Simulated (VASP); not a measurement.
# PbI2 (P-3m1) in VASP: notebook

PbI2 is run at these levels: LDA; tasks: single point, relaxation of cell and atoms.

Program: VASP 6.6.1. These are calculated values, not measurements. Logs are shortened: lines on timing, memory, paths and dates and some standing lists are left out, and cuts for length are marked.

**1. The cell of the first run**

It takes space group P-3m1 (No. 164, trigonal). The conventional cell has a = 4.471 Å, b = 4.471 Å, c = 6.783 Å, α = 90.00°, β = 90.00°, γ = 120.00°. Within 4.2 Å of Pb (site symmetry -3m) lie 6 I at 3.18 Å. I (site symmetry 3m) has 3 Pb at 3.18 Å and 3 I at 4.00 Å within 4.2 Å.

**2. Single point, LDA**

Contents of INCAR:

```
  PREC = Accurate
  ENCUT = 520
  EDIFF = 1E-7
  ISMEAR = 0
  SIGMA = 0.01
  LREAL = False
  LASPH = True
  NELM = 100
  ALGO = Normal
  ISIF = 2
  LWAVE = False
  LCHARG = False
  GGA = CA
  NBANDS = 21
```

Contents of KPOINTS:

```
Automatic mesh
0
Gamma
  6 6 4
```

Contents of POSCAR:

```
PbI2
1.0
    4.4705733507      0.0000000000      0.0000000000
   -2.2352866754      3.8716300912      0.0000000000
    0.0000000000      0.0000000000      6.7831193235
Pb I
1 2
Direct
    0.0000000000      0.0000000000      0.0000000000
    0.3333333333      0.6666666667      0.2745456403
    0.6666666667      0.3333333333      0.7254543597
```

Potentials or basis: VASP PAW LDA potentials, release 64 (Pb_d, I).

The run is started by

```sh
$ cat potpaw_LDA.64/Pb_d/POTCAR potpaw_LDA.64/I/POTCAR > POTCAR
$ mpirun -np 1 vasp_std > vasp.out
```

OUTCAR:

```text
PREC = Accurate
   ENCUT = 520
   EDIFF = 1E-7
   ISMEAR = 0
   LREAL = False
   LASPH = True
   NELM = 100
   ISIF = 2
   GGA = CA

 ion  position               nearest neighbor table
   1  0.000  0.000  0.000-   2 3.18   3 3.18   3 3.18   2 3.18   3 3.18   2 3.18
   2  0.333  0.667  0.275-   1 3.18   1 3.18   1 3.18
   3  0.667  0.333  0.725-   1 3.18   1 3.18   1 3.18

  LATTYP: Found a hexagonal cell.
 ALAT       =     4.4705733507
 C/A-ratio  =     1.5172817425

  Lattice vectors:

 A1 = (   4.4705733507,   0.0000000000,   0.0000000000)
 A2 = (  -2.2352866754,   3.8716300912,   0.0000000000)
 A3 = (   0.0000000000,   0.0000000000,   6.7831193235)

Analysis of symmetry for initial positions (statically):
=====================================================================
 Subroutine PRICEL returns:
 Original cell was already a primitive cell.

 Routine SETGRP: Setting up the symmetry group for a
 hexagonal supercell.

 Subroutine GETGRP returns: Found 12 space group operations
 (whereof 12 operations were pure point group operations)
 out of a pool of 24 trial point group operations.

The static configuration has the point symmetry D_3d.

Analysis of symmetry for dynamics (positions and initial velocities):
=====================================================================
 Subroutine PRICEL returns:
 Original cell was already a primitive cell.

 Routine SETGRP: Setting up the symmetry group for a
 hexagonal supercell.

 Subroutine GETGRP returns: Found 12 space group operations
 (whereof 12 operations were pure point group operations)
 out of a pool of 24 trial point group operations.

The dynamic configuration has the point symmetry D_3d.

 Subroutine INISYM returns: Found 12 space group operations
 (whereof 12 operations are pure point group operations),
 and found     1 'primitive' translations

----------------------------------------------------------------------------------------

                                     Primitive cell

  volume of cell :     117.4050

  direct lattice vectors                    reciprocal lattice vectors
     4.470573351  0.000000000  0.000000000     0.223684955  0.129144569  0.000000000
    -2.235286675  3.871630091  0.000000000     0.000000000  0.258289138  0.000000000
     0.000000000  0.000000000  6.783119324     0.000000000  0.000000000  0.147424799

  length of vectors
     4.470573351  4.470573351  6.783119324     0.258289138  0.258289138  0.147424799

  position of ions in fractional coordinates (direct lattice)
     0.000000000  0.000000000  0.000000000
     0.333333333  0.666666667  0.274545640
     0.666666667  0.333333333  0.725454360

  ion indices of the primitive-cell ions
   primitive index   ion index
                 1           1
                 2           2
                 3           3

----------------------------------------------------------------------------------------

 KPOINTS: Automatic mesh

Automatic generation of k-mesh.
 Grid dimensions read from file:
 generate k-points for:    6    6    4

 Generating k-lattice:

  Cartesian coordinates                     Fractional coordinates (reciprocal lattice)
     0.037280826  0.021524095  0.000000000     0.166666667  0.000000000  0.000000000
     0.000000000  0.043048190  0.000000000     0.000000000  0.166666667  0.000000000
     0.000000000  0.000000000  0.036856200     0.000000000  0.000000000  0.250000000

  Length of vectors
     0.043048190  0.043048190  0.036856200

  Shift w.r.t. Gamma in fractional coordinates (k-lattice)
     0.000000000  0.000000000  0.000000000

 Subroutine IBZKPT returns following result:
 ===========================================

 Found     24 irreducible k-points:

 Following reciprocal coordinates:
            Coordinates               Weight
  0.000000  0.000000  0.000000      1.000000
  0.166667 -0.000000  0.000000      6.000000
  0.333333 -0.000000  0.000000      6.000000
  0.500000 -0.000000  0.000000      3.000000
  0.166667  0.166667  0.000000      6.000000
  0.333333  0.166667  0.000000     12.000000
[... 16 lines left out ...]
  0.333333  0.166667  0.500000     12.000000
  0.333333  0.333333  0.500000      2.000000
   k-points           NKPTS =     24   k-points in BZ     NKDIM =     24   number of bands    NBANDS=     21
   number of dos      NEDOS =    301   number of ions     NIONS =      3
   total plane-waves  NPLWV =  64800
   dimension x,y,z NGX =    36 NGY =   36 NGZ =   50
   dimension x,y,z NGXF=    72 NGYF=   72 NGZF=  100
   ions per type =               1   2
   NGX,Y,Z   is equivalent  to a cutoff of  13.39, 13.39, 12.25 a.u.
   NGXF,Y,Z  is equivalent  to a cutoff of  26.77, 26.77, 24.51 a.u.
 SYSTEM =  unknown system
   PREC   = accura    normal or accurate (medium, high low for compatibility)
   ISTART =      0    job   : 0-new  1-cont  2-samecut
   ICHARG =      2    charge: 1-file 2-atom 10-const
   ISPIN  =      1    spin polarized calculation?
   LNONCOLLINEAR =      F non collinear calculations
   LSORBIT =      F    spin-orbit coupling
   LASPH  =      T    aspherical Exc in radial PAW
   ENCUT  =  520.0 eV  38.22 Ry    6.18 a.u.   8.31  8.31 12.61*2*pi/ulx,y,z
   NELM   =    100;   NELMIN=  2; NELMDL= -5     # of ELM steps
   EDIFF  = 0.1E-06   stopping-criterion for ELM
   LREAL  =      F    real-space projection
   EDIFFG = 0.1E-05   stopping-criterion for IOM
   NSW    =      0    number of steps for IOM
   IBRION =     -1    ionic relax: 0-MD 1-quasi-New 2-CG
   NFREE  =      0    steps in history (QN), initial steepest desc. (CG)
   ISIF   =      2    stress and relaxation
   ISYM   =      2    0-nonsym 1-usesym 2-fastsym
   POTIM  = 0.5000    time-step for ionic-motion
   TEBEG  =    0.0;   TEEND  =   0.0 temperature during run
   PSTRESS=    0.0 pullay stress
   NELECT =      28.0000    total number of electrons
   NUPDOWN=      -1.0000    fix difference up-down
   EMIN   =  10.00;   EMAX   =-10.00  energy-range for DOS
   EFERMI =   0.00;   METHOD = LEGACY
   ISMEAR =     0;   SIGMA  =   0.01  broadening in eV -4-tet -1-fermi 0-gaus
   EFERMI_NEDOS =   21; number of points for ismear=-14 and -15
   IALGO  =     38    algorithm
   IMIX   =      4    mixing-type and parameters
     AMIX     =   0.40;   BMIX     =  1.00
     AMIX_MAG =   1.60;   BMIX_MAG =  1.00
  volume/ion in A,a.u.               =      39.13       264.10
  Fermi-wavevector in a.u.,A,eV,Ry     =   1.015232  1.918510 14.023473  1.030696
  Thomas-Fermi vector in A             =   2.148506
   LORBIT       =      0    0 simple, 1 ext, 2 COOP (PROOUT), +10 PAW based schemes
   GGA     = CA    functional components
   LHFCALC =     F    Hartree Fock is set to
   AEXX    =    0.0000 exact exchange contribution
   IVDW    =     0    specifies the selected vdW correction
   LEPSILON=     F    determine dielectric tensor
   LRPA    =     F    only Hartree local field effects (RPA)
 non-spin polarized calculation
 Gauss-broadening in eV      SIGMA  =   0.01
  energy-cutoff  :      520.00
  volume of cell :      117.40
 maximum number of plane-waves:      3178
 NGX is ok and might be reduce to    36
   NGX = 17   NGY = 17   NGZ = 25

 number of electron      28.0000002 magnetization

 Free energy of the ion-electron system (eV)
  ---------------------------------------------------
  ext. energy  EPLUGINS =         0.00000000
  ---------------------------------------------------
  free energy    TOTEN  =       -10.04914351 eV

  energy without entropy =      -10.04914351  energy(sigma->0) =      -10.04914351

 E-fermi :   3.3838     XC(G=0):  -8.8065

 val. band max:        3.3161937903   @ k =   0.0000   0.0000   0.5000
 cond. band min:       5.2107560385   @ k =   0.0000   0.0000   0.5000
 fundamental gap:      1.8945622483
 Fermi energy:         3.3838354331

 k-point     1 :       0.0000    0.0000    0.0000
  band No.  band energies     occupation
      1     -12.9434      2.00000
      2     -12.9434      2.00000
      3     -12.9173      2.00000
      4     -12.9099      2.00000
      5     -12.9099      2.00000
      6      -9.3788      2.00000
[... 13 lines left out ...]
     20      10.6904      0.00000
     21      11.0479      0.00000

 k-point     2 :       0.1667   -0.0000    0.0000
  band No.  band energies     occupation
      1     -12.9561      2.00000
      2     -12.9395      2.00000
      3     -12.9148      2.00000
      4     -12.9112      2.00000
      5     -12.9079      2.00000
      6      -9.2386      2.00000
[... 13 lines left out ...]
     20      10.6268      0.00000
     21      11.0335      0.00000

 k-point     3 :       0.3333   -0.0000    0.0000
  band No.  band energies     occupation
      1     -12.9831      2.00000
      2     -12.9349      2.00000
      3     -12.9190      2.00000
      4     -12.9026      2.00000
      5     -12.9005      2.00000
      6      -8.8887      2.00000
[... 13 lines left out ...]
     20      11.5311      0.00000
     21      11.8860      0.00000

 k-point     4 :       0.5000   -0.0000    0.0000
  band No.  band energies     occupation
      1     -12.9967      2.00000
      2     -12.9341      2.00000
      3     -12.9212      2.00000
      4     -12.8979      2.00000
      5     -12.8953      2.00000
      6      -8.6250      2.00000
[... 13 lines left out ...]
     20      12.3565      0.00000
     21      12.8848      0.00000

 k-point     5 :       0.1667    0.1667    0.0000
  band No.  band energies     occupation
      1     -12.9717      2.00000
      2     -12.9403      2.00000
      3     -12.9143      2.00000
      4     -12.9104      2.00000
      5     -12.9010      2.00000
      6      -8.9903      2.00000
[... 13 lines left out ...]
     20      11.1964      0.00000
     21      11.8076      0.00000

 k-point     6 :       0.3333    0.1667    0.0000
  band No.  band energies     occupation
      1     -12.9856      2.00000
      2     -12.9444      2.00000
      3     -12.9161      2.00000
      4     -12.9027      2.00000
      5     -12.8969      2.00000
      6      -8.6439      2.00000
[... 13 lines left out ...]
     20      11.5567      0.00000
     21      12.7027      0.00000

 k-point     7 :       0.3333    0.3333    0.0000
  band No.  band energies     occupation
      1     -12.9678      2.00000
      2     -12.9678      2.00000
      3     -12.9065      2.00000
      4     -12.9065      2.00000
      5     -12.9002      2.00000
      6      -8.4174      2.00000
[... 13 lines left out ...]
     20      10.2355      0.00000
     21      12.3302      0.00000
[... 291 lines left out ...]
      1     -12.9838      2.00000
      2     -12.9350      2.00000
      3     -12.9191      2.00000
      4     -12.9025      2.00000
      5     -12.9005      2.00000
      6      -8.7037      2.00000
[... 13 lines left out ...]
     20      10.8390      0.00000
     21      11.1195      0.00000

 k-point    21 :       0.5000   -0.0000    0.5000
  band No.  band energies     occupation
      1     -12.9975      2.00000
      2     -12.9341      2.00000
      3     -12.9213      2.00000
      4     -12.8977      2.00000
      5     -12.8953      2.00000
      6      -8.5122      2.00000
[... 13 lines left out ...]
     20      11.4517      0.00000
     21      12.1441      0.00000

 k-point    22 :       0.1667    0.1667    0.5000
  band No.  band energies     occupation
      1     -12.9723      2.00000
      2     -12.9403      2.00000
      3     -12.9143      2.00000
      4     -12.9103      2.00000
      5     -12.9010      2.00000
      6      -8.7854      2.00000
[... 13 lines left out ...]
     20      10.7891      0.00000
     21      10.9411      0.00000

 k-point    23 :       0.3333    0.1667    0.5000
  band No.  band energies     occupation
      1     -12.9862      2.00000
      2     -12.9446      2.00000
      3     -12.9161      2.00000
      4     -12.9026      2.00000
      5     -12.8968      2.00000
      6      -8.5254      2.00000
[... 13 lines left out ...]
     20      11.2025      0.00000
     21      11.4154      0.00000

 k-point    24 :       0.3333    0.3333    0.5000
  band No.  band energies     occupation
      1     -12.9682      2.00000
      2     -12.9682      2.00000
      3     -12.9065      2.00000
      4     -12.9065      2.00000
      5     -12.9001      2.00000
      6      -8.4112      2.00000
[... 13 lines left out ...]
     20      10.7947      0.00000
     21      11.2997      0.00000

------------------------ aborting loop because EDIFF is reached ----------------------------------------

  FORCE on cell =-STRESS in cart. coord.  units (eV):
  Direction    XX          YY          ZZ          XY          YZ          ZX
  --------------------------------------------------------------------------------------
  -------------------------------------------------------------------------------------
  Total        0.0363041      0.0363041      0.0361362     -0.0000000     -0.0000000      0.0000000
  in kB        0.4954270      0.4954270      0.4931365     -0.0000000     -0.0000000      0.0000000
  external PRESSURE =       0.4946635 kB  Pullay stress =       0.0000000 kB

 VOLUME and BASIS-vectors are now :
 -----------------------------------------------------------------------------
  energy-cutoff  :      520.00
  volume of cell :      117.40
      direct lattice vectors                 reciprocal lattice vectors
     4.470573351  0.000000000  0.000000000     0.223684955  0.129144569  0.000000000
    -2.235286675  3.871630091  0.000000000     0.000000000  0.258289138  0.000000000
     0.000000000  0.000000000  6.783119324     0.000000000  0.000000000  0.147424799

 POSITION                                       TOTAL-FORCE (eV/Angst)
 -----------------------------------------------------------------------------------
      0.00000      0.00000      0.00000         0.000000      0.000000      0.000000
     -0.00000      2.58109      1.86228        -0.000000      0.000000      0.014581
      2.23529      1.29054      4.92084         0.000000      0.000000     -0.014581
 -----------------------------------------------------------------------------------
    total drift:                               -0.000000     -0.000000     -0.000000

  FREE ENERGIE OF THE ION-ELECTRON SYSTEM (eV)
  ---------------------------------------------------
  free  energy   TOTEN  =       -10.0491435136 eV

  energy  without entropy=      -10.0491435136  energy(sigma->0) =      -10.04914351
```

It took 20 s on 1 thread of Intel Xeon 6975P-C (Granite Rapids), shared host; peak memory 0.22 GiB.

Results:

```
Free energy            : -10.0491 eV
Pressure               : 0.0 GPa
Largest force          : 0.015 eV/Å
Band gap on the k mesh : 1.89 eV
```

Forces in eV/Å, atoms in the order of the input:
```
Pb   0.000  0.000  0.000
I    0.000  0.000  0.015
I    0.000  0.000 -0.015
```

Levels at points of the mesh, in eV from the valence-band top:
| k point | band 11 | band 12 | band 13 | band 14 | band 15 | band 16 | band 17 | band 18 |
| --- | --- | --- | --- | --- | --- | --- | --- | --- |
| (0.00, 0.00, 0.00) | -1.21 | -1.18 | -1.18 | -0.92 | 2.22 | 3.15 | 3.15 | 6.26 |
| (0.50, 0.00, 0.00) | -2.43 | -2.09 | -0.94 | -0.47 | 2.49 | 3.35 | 4.49 | 4.58 |
| (0.00, 0.00, 0.50) | -1.41 | -0.91 | -0.91 | 0.00 | 1.89 | 2.89 | 2.89 | 5.84 |
| (0.50, 0.00, 0.50) | -2.03 | -1.76 | -1.48 | -0.84 | 2.84 | 3.42 | 3.98 | 5.43 |

Caveat: spin-orbit coupling is left out, which moves the levels of the heavy elements. A k mesh can miss the band edges.

**3. Relaxation of cell and atoms, LDA**

Contents of INCAR:

```
PREC     = Accurate       # precision mode
ENCUT    = 600            # plane-wave cutoff, eV
EDIFF    = 1E-7           # SCF threshold, eV
ISMEAR   = 0              # smearing method
SIGMA    = 0.01           # smearing width, eV
LREAL    = F              # projectors in reciprocal space
LASPH    = T              # aspherical terms in the spheres
NELM     = 80             # most SCF steps
ALGO     = Normal         # electronic algorithm
ISIF     = 3              # what is computed and relaxed
LWAVE    = F              # write WAVECAR
LCHARG   = F              # write CHGCAR
IBRION   = 2              # ionic algorithm
NSW      = 80             # ionic steps
EDIFFG   = -0.001         # ionic threshold
```

KPOINTS is that of step 2.

Contents of POSCAR:

```
PbI2
1.0
    4.4672809806      0.0000000000      0.0000000000
   -2.2336404903      3.8687788151      0.0000000000
    0.0000000000      0.0000000000      6.7922105102
Pb I
1 2
Direct
    0.0000000000      0.0000000000      0.0000000000
    0.3333333333      0.6666666667      0.2745417191
    0.6666666667      0.3333333333      0.7254582809
```

Potentials or basis: VASP PAW LDA potentials, release 64 (Pb_d, I).

The run is started by

```sh
$ cat potpaw_LDA.64/Pb_d/POTCAR potpaw_LDA.64/I/POTCAR > POTCAR
$ mpirun -np 1 vasp_std > vasp.out
```

It took 4.5 min on 1 thread of Intel Xeon 6975P-C (Granite Rapids), shared host; peak memory 0.25 GiB.

It converged, with:

- Free energy: -10.0493 eV
- Relaxed volume: 39.19 Å³/atom
- Relaxed cell: a = 4.473 Å, b = 4.473 Å, c = 6.784 Å, α = 90.00°, β = 90.00°, γ = 120.00°
- Space group after relaxing (to 0.1 Å): P-3m1 (No. 164)
- Energy gained by relaxing: 0.0 meV/atom
- Ionic steps: 38
- Pressure after relaxing: 0.0 GPa
- Band gap on the k mesh: 1.89 eV

Final structure:
```
CELL_PARAMETERS angstrom
4.47348 0.00000 0.00000
-2.23674 3.87415 0.00000
0.00000 0.00000 6.78407
ATOMIC_POSITIONS crystal
Pb 0.00000 0.00000 0.00000
I 0.33333 0.66667 0.27480
I 0.66667 0.33333 0.72520
```

Levels at points of the mesh, in eV from the valence-band top:
```tsv
k point	band 11	band 12	band 13	band 14	band 15	band 16	band 17	band 18
(0.00, 0.00, 0.00)	-1.21	-1.17	-1.17	-0.92	2.22	3.15	3.15	6.25
(0.50, 0.00, 0.00)	-2.43	-2.09	-0.94	-0.47	2.49	3.34	4.49	4.58
(0.00, 0.00, 0.50)	-1.41	-0.90	-0.90	0.00	1.89	2.89	2.89	5.84
(0.50, 0.00, 0.50)	-2.02	-1.76	-1.48	-0.84	2.83	3.42	3.97	5.44
```

Caveat: spin-orbit coupling is left out, which moves the levels of the heavy elements.
